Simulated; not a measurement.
**Field gradients of Mo₂C from run to run**

Cell of run 1: an entry of the Crystallography Open Database (COD), atoms as given.

Space group Pbcn (No. 60); a = 4.7350, b = 6.0250, c = 5.2100 Å.

```csv
site,Wyckoff,site symmetry,x,y,z
Mo,8d,1,0.2450,0.1250,0.0830
C,4c,.2.,0.0000,0.3750,0.2500
```

One atom of each set is listed.

Relaxed positions (PBE, cell held):

Mo (0.2461, 0.1227, 0.0794)
C (0.0000, 0.3773, 0.2500)

All runs are DFT with the program (plane waves and PAW, scalar-relativistic unless spin–orbit coupling is named, Γ-centred meshes, Fermi–Dirac smearing where given) in this cell.

Run 1: PBE, gradients read without the response of the cores, atoms as given; 420 eV, 7×6×7 k-points, smearing 0.05 eV.
Run 2: PBE, gradients read without the response of the cores, atoms relaxed; 420 eV, 7×6×7 k-points, smearing 0.05 eV.
Run 3: r2SCAN, gradients read without the response of the cores, at the relaxed atoms; 500 eV, 7×6×7 k-points, smearing 0.05 eV.
Run 4: PBE with spin–orbit coupling, gradients read without the response of the cores, at the relaxed atoms; 420 eV, 7×6×7 k-points, smearing 0.05 eV.

```tsv
run	Mo V_zz (η)	C V_zz (η)
1	-6.94 (0.44)	0.22 (0.26)
2	?	?
3	-6.62 (0.60)	-0.23 (0.74)
4	-6.23 (0.59)	-0.23 (0.82)
```

V_zz in 10²¹ V/m².

Question: Estimate the row of run 2.

Answer: Mo: -6.27 (0.59); C: -0.23 (0.81). It lies nearest to run 4, from whose tensors on these sites it differs by 0.04 at most (largest principal value of the difference, on Mo). Taken one at a time, the positions of the atoms (as given or relaxed) move the tensors on these sites by up to 0.76 (largest principal value of the change, on Mo), the functional (r2SCAN with its higher cutoff) by 0.36 (Mo), spin–orbit coupling by 0.04 (Mo). On some sites the largest principal value moves to another axis from run to run, and the sign of V_zz can flip with it.

In runs 1, 2, 3, 4 there is no gap above 0.1 eV, so the gradients can move by 10 % or more with the k-mesh. In run 1 the atoms aren't at the calculated equilibrium (largest force 0.55 eV/Å).

Run times: 4 timed runs behind this (inputs of 12 atoms) took 22 s to 3.5 min of wall time each, on one thread of Intel Xeon 6975P-C (Granite Rapids). Launch command: `dft run input.yaml --threads 1 --pin off --max-ram 3072MiB --backend cpu --events-out ev --progress --plain --runs-dir out`. The hosts were shared, so the times are rough. The program was a development build.
